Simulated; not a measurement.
**216-atom supercell of diamond Si**

What do PBEsol, HSE06 and r²SCAN give for the perfect crystal in this cell, and at what cost?

All numbers are computed with an electronic-structure code (PAW, plane waves).

### Step 1. The system as built

216 atoms (216 Si); a = 16.298 Å, b = 16.298 Å, c = 16.298 Å, α = 90.00°, β = 90.00°, γ = 90.00°.

Steps to follow: (2) PBEsol single point at the Γ point alone, on 1 × data-centre GPU with 8 threads; (3) HSE06 single point at the Γ point alone, on 1 × data-centre GPU with 8 threads; (4) r²SCAN single point at the Γ point alone, on 1 × data-centre GPU with 8 threads.

### Step 2. PBEsol on the given atoms

Input file in.yaml:

```yaml
crystal:
  lattice:
    - [16.298369, 0.000000, 0.000000]
    - [0.000000, 16.298369, 0.000000]
    - [0.000000, 0.000000, 16.298369]
  atoms:
    - { symbol: Si, position: [0.000000, 0.000000, 0.000000] }
    - { symbol: Si, position: [0.000000, 0.000000, 0.333333] }
    - { symbol: Si, position: [0.000000, 0.000000, 0.666667] }
    - { symbol: Si, position: [0.000000, 0.333333, 0.000000] }
    # ... 212 atom lines left out here ...
kpoints:
  mp_grid: { grid: [1, 1, 1] }
hamiltonian:
  xc: pbesol
scf:
  occupations: { method: fermi_dirac, width: 0.01 }
output:
  forces: true
  eigenvalues: true
  stress: true
  populations: true
  eigenstates: { kpoints: [[0, 0, 0]], e_range: [-6.0, 6.0], localisation: true }
```

### Step 3. HSE06 on the same atoms

in.yaml: that of step 2 with these lines changed.

```diff
@@ -14,3 +14,3 @@
 hamiltonian:
-  xc: pbesol
+  xc: hse06
 scf:
@@ -20,3 +20,2 @@
   eigenvalues: true
-  stress: true
   populations: true
```

### Step 4. r²SCAN single point

in.yaml: that of step 3 with these lines changed.

```diff
@@ -14,3 +14,3 @@
 hamiltonian:
-  xc: hse06
+  xc: r2scan
 scf:
```

**Question.** What will these runs give? Wanted: for each run, top filled to lowest empty; energy; pressure.

The runs gave:

```
 level           time  top filled to lowest empty (eV)  energy (eV/atom)  pressure (GPa)
PBEsol     14 s (GPU)                             0.59         -621.4765            0.17
 HSE06  4.9 min (GPU)                             1.28         -636.2814               -
r²SCAN     21 s (GPU)                             0.90         -639.0528               -
```

**In words.** At the same k points, PBEsol gives a spacing 0.69 eV smaller and r²SCAN gives a spacing 0.38 eV smaller than the 1.28 eV of HSE06. Measured gap of Si216: 1.12 eV (indirect; 300 K; “Enhanced near-infrared absorber: two-step fabricated structured black silicon and its device application”, 2018, pmc:6179974). PBEsol gives 0.59 eV (-47.3 %). 3 values of this kind are on record (1.1 to 1.1692 eV); this one was drawn at random among those near their median. Other levels miss it by +15 % (HSE06), -19 % (r²SCAN). The calculated gaps hold no lattice vibrations or excitons. Exact exchange costs time: HSE06 ran about 21 times as long as PBEsol on the same kind of device. With one k point the spacing samples only the states that fold onto it, so it can exceed the gap over the zone.

**Sources of the measured values.**

From “Enhanced near-infrared absorber: two-step fabricated structured black silicon and its device application”, 2018, pmc:6179974, for a bulk crystal of Si216 at 300 K: band gap 1.12 eV (indirect).
